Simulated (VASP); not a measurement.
# Ga11FeAs12 (a cell with a defect) in VASP: notebook, part 2 of 3

VASP 6.6.1. The steps go on from the part before.

**3. Single point, PBEsol+U, collinear spin, ferromagnetic start**

The input, INCAR:

```
SYSTEM = Ga11FeAs12
PREC = Accurate
ENCUT = 350
EDIFF = 1E-5
ISMEAR = 0
SIGMA = 0.03
LREAL = Auto
LASPH = .True.
NELM = 120
ALGO = Normal
ISIF = 2
LWAVE = .False.
LCHARG = .False.
ISPIN = 2
MAGMOM = 5 0 0 0 0 0 0 0 0 0 0 0 0 0 0 0 0 0 0 0 0 0 0 0
LORBIT = 11
LMAXMIX = 4
LDAU = .True.
LDAUTYPE = 2
LDAUL = 2 -1 -1
LDAUU = 4 0 0
LDAUJ = 0 0 0
LDAUPRINT = 1
GGA = PS
NBANDS = 128
ISYM = 0
KPAR = 2
```

The input, KPOINTS:

```
regular mesh
0
Gamma
  2 2 2
  0 0 0
```

The input, POSCAR:

```
Ga11FeAs12                              
1.0
    0.0000000000      8.4805500000      8.4805500000
    5.6537000000      0.0000000000      5.6537000000
    5.6537000000      5.6537000000      0.0000000000
  Fe              Ga              As            
     1    11    12
Direct
     0.9989155494593190    0.0004179494228431    0.9998097073170691
     0.0008262465778369    0.0018972958644902    0.4981564101305614
     0.0009661858364315    0.4993610186229806    0.9987118965822623
     0.0003717522265310    0.4998566107795503    0.4973655002442086
     0.3327051976075243    0.0004983546301826    0.9999840077248778
     0.3327905437617535    0.0023939545922678    0.4973242103052338
     0.3328654708747316    0.5016245441605974    0.9985140476653508
     0.3321572049154635    0.5010784077841905    0.5005205517254623
     0.6679927754667727    0.9993890791268373    0.9991323986488002
     0.6658653733070165    0.0011672814066939    0.5004515718638161
     0.6662217369041304    0.5001249643204700    0.9985200487143225
     0.6663130950488698    0.5013492504935976    0.4982684217756059
     0.0827037680668076    0.1244922559895682    0.1234198940088335
     0.0828444401042882    0.1249177289511597    0.6272241333054446
     0.0829166884680339    0.6282239658182938    0.1221186066300901
     0.0824896694246017    0.6264395685905939    0.6235905635955254
     0.4174183030849784    0.1262295815369969    0.1225014313254678
     0.4157172394008767    0.1259298279376609    0.6248116835353792
     0.4159917192866192    0.6255541505967585    0.1250778910878546
     0.4163000908738654    0.6271852574183325    0.6233859727194861
     0.7515175172938534    0.1245803508874595    0.1246648465467217
     0.7505970070140833    0.1260214736186763    0.6240354958823299
     0.7508183710980317    0.6243497172723674    0.1231477365463069
     0.7501830538975665    0.6258644101774352    0.6232399721190084
```

Potentials or basis: VASP PAW PBE potentials, release 64 (Fe, Ga_d, As).

Started as:

```sh
cat potpaw_PBE.64/Fe/POTCAR potpaw_PBE.64/Ga_d/POTCAR potpaw_PBE.64/As/POTCAR > POTCAR
mpirun -np 4 vasp_std > vasp.out
```

Run time: 5.3 min. Hardware: 4 MPI ranks of Intel Xeon 6975P-C (Granite Rapids), shared host; peak memory 0.53 GiB.

It converged, with:

```yaml
Free_energy: -109.4167 eV
Pressure: 0.2 GPa
Largest_force: 0.141 eV/Å
Band_gap_on_the_k_mesh: none (metal or under the smearing width)
Net_moment: 4.00 μB per cell
Site_moments: Fe +3.52; Ga +0.01, -0.00, +0.00; As +0.03, +0.02, -0.01, +0.01, -0.00 μB
Valence_electrons_inside_the_program's_atomic_spheres: Fe 6.90; Ga 11.67, 11.68; As 2.83, 2.84
```

Forces in eV/Å, atoms in the order of the input:
```
Fe   0.016  0.026  0.044
Ga   0.025 -0.027  0.047
Ga   0.014 -0.046 -0.028
Ga  -0.040 -0.013 -0.006
Ga   0.052 -0.019  0.004
Ga   0.022 -0.067 -0.004
Ga  -0.001  0.012 -0.056
Ga  -0.044  0.006  0.015
Ga   0.135  0.015  0.029
Ga  -0.048 -0.121  0.055
Ga  -0.033  0.052 -0.092
Ga  -0.016  0.013  0.003
As   0.005 -0.021  0.038
As  -0.013  0.077 -0.011
As  -0.048  0.021 -0.015
As   0.002  0.032 -0.008
As  -0.078  0.019  0.011
As   0.028  0.034 -0.014
As   0.020 -0.024  0.035
As  -0.009  0.004 -0.006
As  -0.010 -0.005 -0.024
As  -0.005  0.014 -0.020
As   0.009  0.006  0.012
As   0.018  0.016 -0.006
```

Stress tensor (GPa, compression positive):
```
 0.08  0.30  0.18
 0.30  0.25 -0.29
 0.18 -0.29  0.14
```

Levels at points of the mesh, in eV from the Fermi level:
Spin up:
| k point | band 104 | band 105 | band 106 | band 107 | band 108 | band 109 | band 110 | band 111 | band 112 | band 113 |
| --- | --- | --- | --- | --- | --- | --- | --- | --- | --- | --- |
| (0.00, 0.00, 0.00) | -0.64 | -0.61 | 0.15 | 0.20 | 0.24 | 0.48 | 0.91 | 1.01 | 1.09 | 1.31 |
| (0.50, 0.00, 0.00) | -0.97 | -0.41 | -0.41 | -0.02 | 0.02 | 0.90 | 1.02 | 1.39 | 1.39 | 1.53 |
| (0.00, 0.50, 0.00) | -1.25 | -0.74 | -0.73 | -0.37 | -0.31 | 1.32 | 1.54 | 1.93 | 1.98 | 2.05 |
| (0.00, 0.00, 0.50) | -1.27 | -0.73 | -0.72 | -0.36 | -0.30 | 1.33 | 1.53 | 1.94 | 1.98 | 2.06 |
| (0.50, 0.00, 0.50) | -1.35 | -1.24 | -0.95 | -0.88 | -0.43 | 2.04 | 2.06 | 2.18 | 2.26 | 2.42 |
| (0.50, 0.50, 0.00) | -1.36 | -1.25 | -0.95 | -0.88 | -0.46 | 2.05 | 2.05 | 2.17 | 2.27 | 2.41 |
| (0.00, 0.50, 0.50) | -1.33 | -1.25 | -0.81 | -0.69 | -0.28 | 1.83 | 1.85 | 1.93 | 1.97 | 2.16 |
| (0.50, 0.50, 0.50) | -1.17 | -0.99 | -0.90 | -0.61 | -0.51 | 2.02 | 2.06 | 2.08 | 2.24 | 2.61 |
Spin down:
| k point | band 99 | band 100 | band 101 | band 102 | band 103 | band 104 | band 105 | band 106 | band 107 | band 108 |
| --- | --- | --- | --- | --- | --- | --- | --- | --- | --- | --- |
| (0.00, 0.00, 0.00) | -0.96 | -0.95 | -0.45 | -0.39 | -0.31 | 0.50 | 0.71 | 0.89 | 0.91 | 0.98 |
| (0.50, 0.00, 0.00) | -1.21 | -0.91 | -0.77 | -0.42 | -0.41 | 0.57 | 0.62 | 0.90 | 0.98 | 1.04 |
| (0.00, 0.50, 0.00) | -1.53 | -1.16 | -1.00 | -0.74 | -0.73 | -0.34 | 1.04 | 1.07 | 1.28 | 1.34 |
| (0.00, 0.00, 0.50) | -1.52 | -1.21 | -1.01 | -0.72 | -0.72 | 0.33 | 0.57 | 1.19 | 1.30 | 1.35 |
| (0.50, 0.00, 0.50) | -1.51 | -1.32 | -1.30 | -1.17 | -0.93 | 0.25 | 0.53 | 1.02 | 1.32 | 1.50 |
| (0.50, 0.50, 0.00) | -1.52 | -1.33 | -1.30 | -1.13 | -0.94 | -0.50 | 0.89 | 1.04 | 1.31 | 1.73 |
| (0.00, 0.50, 0.50) | -1.53 | -1.31 | -1.29 | -1.06 | -0.72 | -0.33 | 0.95 | 1.06 | 1.18 | 1.77 |
| (0.50, 0.50, 0.50) | -1.30 | -1.19 | -1.15 | -0.96 | -0.91 | -0.55 | 0.94 | 1.04 | 1.33 | 1.77 |

Eigenvalues of the final occupation matrices:
| site | spin | trace | eigenvalues |
| --- | --- | --- | --- |
| site 1 d | 1 | 4.73 | 0.94 0.95 0.95 0.95 0.95 |
| site 1 d | 2 | 1.32 | 0.03 0.04 0.22 0.27 0.76 |

Caveat: the k mesh is coarse (spacing up to 0.48 Å⁻¹), so the values aren't converged; the cutoff is under 1.25 times the usual one of these potentials, so pressure, stress and relaxed cells hold a basis-set (Pulay) error; the PAW data sets were made with another functional, which shifts forces and pressure a little; only a ferromagnetic start was run, and an antiferromagnetic order may lie lower in energy; the U is typed as a test and isn't derived for this compound. The state reached can hang on the start; a lower one may exist.

**4. Single point, PBEsol+U, collinear spin, ferromagnetic start**

Edit INCAR of step 3 so:

```diff
@@ -16,2 +16,3 @@
 LORBIT = 11
+NUPDOWN = 5
 LMAXMIX = 4
@@ -20,3 +21,3 @@
 LDAUL = 2 -1 -1
-LDAUU = 4 0 0
+LDAUU = 6 0 0
 LDAUJ = 0 0 0
```

KPOINTS is that of step 3.

POSCAR is that of step 3.

Potentials or basis: VASP PAW PBE potentials, release 64 (Fe, Ga_d, As).

Started as:

```sh
cat potpaw_PBE.64/Fe/POTCAR potpaw_PBE.64/Ga_d/POTCAR potpaw_PBE.64/As/POTCAR > POTCAR
mpirun -np 4 vasp_std > vasp.out
```

OUTCAR:

```text
SYSTEM = Ga11FeAs12
   PREC = Accurate
   ENCUT = 350
   EDIFF = 1E-5
   ISMEAR = 0
   LREAL = Auto
   LASPH = .True.
   NELM = 120
   ISIF = 2
   ISPIN = 2
   LORBIT = 11
   NUPDOWN = 5
   GGA = PS
   ISYM = 0

 ion  position               nearest neighbor table
   1  0.999  0.000  1.000-  21 2.42  15 2.43  14 2.43  13 2.44
   2  0.001  0.002  0.498-  13 2.45  14 2.45  22 2.45  16 2.45
   3  0.001  0.499  0.999-  13 2.45  16 2.45  15 2.45  23 2.45
   4  0.000  0.500  0.497-  14 2.45  15 2.45  24 2.45  16 2.45
   5  0.333  0.000  1.000-  19 2.45  13 2.45  18 2.45  17 2.45
   6  0.333  0.002  0.497-  17 2.45  14 2.45  20 2.45  18 2.45
[... 16 lines left out ...]
  23  0.751  0.624  0.123-   9 2.45  12 2.45   3 2.45  11 2.45
  24  0.750  0.626  0.623-  11 2.45   4 2.45  12 2.45  10 2.45

IMPORTANT INFORMATION: All symmetrisations will be switched off!
NOSYMM: (Re-)initialisation of all symmetry stuff for point group C_1.

----------------------------------------------------------------------------------------
[... 2184 lines left out ...]
      7.06206      9.88558      9.90041         0.008418     -0.000774     -0.009496
 -----------------------------------------------------------------------------------
    total drift:                               -0.000272     -0.008163      0.011893

  FREE ENERGIE OF THE ION-ELECTRON SYSTEM (eV)
  ---------------------------------------------------
  free  energy   TOTEN  =      -108.2923621894 eV

  energy  without entropy=     -108.2923621773  energy(sigma->0) =     -108.29236218

 total charge

# of ion       s       p       d       tot
------------------------------------------
    1        0.451   0.457   5.929   6.837
    2        0.876   0.803   9.993  11.673
    3        0.876   0.804   9.993  11.673
    4        0.876   0.802   9.993  11.671
    5        0.875   0.806   9.993  11.675
    6        0.874   0.807   9.993  11.674
[... 16 lines left out ...]
   23        1.204   1.603   0.030   2.838
   24        1.204   1.604   0.030   2.838
--------------------------------------------------
tot         24.541  28.569 116.219 169.329

 magnetization (x)

# of ion       s       p       d       tot
------------------------------------------
    1        0.034   0.107   3.741   3.881
    2        0.003   0.016   0.004   0.023
    3        0.003   0.016   0.004   0.023
    4        0.003   0.015   0.004   0.022
    5        0.003   0.013   0.003   0.019
    6        0.002   0.008   0.003   0.012
[... 16 lines left out ...]
   23        0.000   0.007   0.000   0.007
   24        0.000   0.004   0.000   0.004
--------------------------------------------------
tot          0.083   0.582   3.785   4.450
```

OSZICAR:

```text
N       E                     dE             d eps       ncg     rms          rms(c)
DAV:   1     0.202596298791E+04    0.20260E+04   -0.69533E+04  4224   0.181E+03
DAV:   2     0.319609429965E+03   -0.17064E+04   -0.16445E+04  4360   0.533E+02
DAV:   3    -0.718189137887E+02   -0.39143E+03   -0.36052E+03  4912   0.187E+02
[... 49 lines left out ...]
DAV:  53    -0.108292400110E+03   -0.85870E-03   -0.20704E-03  4512   0.247E-01    0.134E-01
DAV:  54    -0.108293143217E+03   -0.74311E-03   -0.22968E-03  5288   0.237E-01    0.137E-01
DAV:  55    -0.108293413184E+03   -0.26997E-03   -0.48656E-04  5160   0.708E-02    0.147E-01
DAV:  56    -0.108292122804E+03    0.12904E-02   -0.51282E-03  5192   0.440E-01    0.172E-01
DAV:  57    -0.108292369132E+03   -0.24633E-03   -0.53199E-04  4072   0.749E-02    0.158E-01
DAV:  58    -0.108292362189E+03    0.69423E-05   -0.22564E-05  3336   0.292E-02
   1 F= -.10829236E+03 E0= -.10829236E+03  d E =-.121111E-07  mag=     5.0000
```

Run time: 12 min. Hardware: 4 MPI ranks of Intel Xeon 6975P-C (Granite Rapids), shared host; peak memory 0.55 GiB.

What came out:

- Free energy: -108.2924 eV
- Pressure: 0.2 GPa
- Largest force: 0.136 eV/Å
- Net moment: 5.00 μB per cell
- Site moments: Fe +3.88; Ga +0.02, +0.01, +0.00; As +0.08, +0.01, +0.04, +0.00, +0.07 μB
- Valence electrons inside the program's atomic spheres: Fe 6.84; Ga 11.67, 11.68; As 2.85, 2.84, 2.83

Forces on the atoms (eV/Å):
```
Fe  -0.017  0.028  0.040
Ga  -0.001 -0.001  0.012
Ga   0.006  0.033  0.000
Ga  -0.012  0.004  0.015
Ga   0.013  0.004  0.020
Ga  -0.001  0.027 -0.004
Ga  -0.015  0.008  0.007
Ga  -0.019  0.000  0.015
Ga   0.015 -0.015 -0.006
Ga  -0.011  0.016  0.005
Ga   0.010  0.005  0.027
Ga  -0.003  0.011 -0.001
As   0.053  0.035  0.049
As  -0.029 -0.076  0.032
As  -0.019  0.035 -0.087
As  -0.008 -0.004 -0.006
As  -0.025  0.011  0.007
As   0.001 -0.007  0.010
As  -0.005  0.004 -0.006
As  -0.004  0.003 -0.009
As   0.041 -0.094 -0.090
As   0.003 -0.010 -0.014
As   0.019 -0.014 -0.006
As   0.008 -0.001 -0.009
```

Stress tensor (GPa, compression positive):
```
 0.15  0.44  0.44
 0.44  0.28 -0.40
 0.44 -0.40  0.30
```

Eigenvalues of the final occupation matrices:
```csv
site,spin,trace,eigenvalues
site 1 d,1,4.85,0.96 0.96 0.97 0.98 0.98
site 1 d,2,1.10,0.03 0.03 0.30 0.31 0.43
```

Caveat: the k mesh is coarse (spacing up to 0.48 Å⁻¹), so the values aren't converged; the cutoff is under 1.25 times the usual one of these potentials, so pressure, stress and relaxed cells hold a basis-set (Pulay) error; the PAW data sets were made with another functional, which shifts forces and pressure a little; the total moment is fixed, so each spin has its own Fermi level; only a ferromagnetic start was run, and an antiferromagnetic order may lie lower in energy; the U is typed as a test and isn't derived for this compound. The state reached can hang on the start; a lower one may exist.

**5. Single point, PBEsol+U, collinear spin, ferromagnetic start**

Edit INCAR of step 4 so:

```diff
@@ -21,3 +21,3 @@
 LDAUL = 2 -1 -1
-LDAUU = 6 0 0
+LDAUU = 4 0 0
 LDAUJ = 0 0 0
@@ -27,2 +27,2 @@
 ISYM = 0
-KPAR = 2
+KPAR = 4
```

The input, KPOINTS:

```
regular mesh
0
Gamma
  2 3 3
  0 0 0
```

POSCAR is that of step 4.

Started as:

```sh
cat potpaw_PBE.64/Fe/POTCAR potpaw_PBE.64/Ga_d/POTCAR potpaw_PBE.64/As/POTCAR > POTCAR
mpirun -np 4 vasp_std > vasp.out
```

Run time: 6 min. Hardware: 4 MPI ranks of Intel Xeon 6975P-C (Granite Rapids), shared host; peak memory 0.94 GiB.

Results (log left out):

```
Free energy                                           : -110.0471 eV
Pressure                                              : 0.1 GPa
Largest force                                         : 0.069 eV/Å
Net moment                                            : 5.00 μB per cell
Site moments                                          : Fe +3.73; Ga +0.03, +0.02, +0.01, +0.00; As +0.09, +0.08, +0.01, +0.05, +0.02, +0.07 μB
Valence electrons inside the program's atomic spheres : Fe 6.84; Ga 11.67, 11.68; As 2.84, 2.83
```

Forces in eV/Å, atoms in the order of the input:
```
Fe  -0.033  0.028  0.045
Ga  -0.003  0.013  0.036
Ga   0.002  0.049  0.014
Ga  -0.019  0.016  0.027
Ga   0.009 -0.002  0.014
Ga   0.005  0.028 -0.008
Ga  -0.010  0.005  0.010
Ga  -0.019  0.012  0.027
Ga   0.022  0.001  0.012
Ga  -0.020  0.017  0.023
Ga   0.000  0.021  0.028
Ga  -0.004  0.024  0.013
As  -0.022 -0.027 -0.024
As   0.018  0.001 -0.036
As   0.030 -0.024 -0.004
As  -0.007 -0.016 -0.018
As  -0.012  0.000 -0.004
As   0.008 -0.010 -0.001
As   0.002 -0.007 -0.010
As  -0.003 -0.011 -0.022
As   0.017 -0.049 -0.045
As   0.005 -0.032 -0.025
As   0.021 -0.025 -0.027
As   0.010 -0.015 -0.024
```

Stress tensor (GPa, compression positive):
```
 0.10  0.06  0.06
 0.06  0.14 -0.05
 0.06 -0.05  0.15
```

Eigenvalues of the final occupation matrices:
```
    site  spin  trace               eigenvalues
site 1 d     1   4.78  0.95 0.95 0.96 0.96 0.96
site 1 d     2   1.19  0.04 0.04 0.33 0.34 0.43
```

Caveat: the cutoff is under 1.25 times the usual one of these potentials, so pressure, stress and relaxed cells hold a basis-set (Pulay) error; the PAW data sets were made with another functional, which shifts forces and pressure a little; the total moment is fixed, so each spin has its own Fermi level; only a ferromagnetic start was run, and an antiferromagnetic order may lie lower in energy; the U is typed as a test and isn't derived for this compound. The state reached can hang on the start; a lower one may exist.

(Continued in part 3 of 3.)
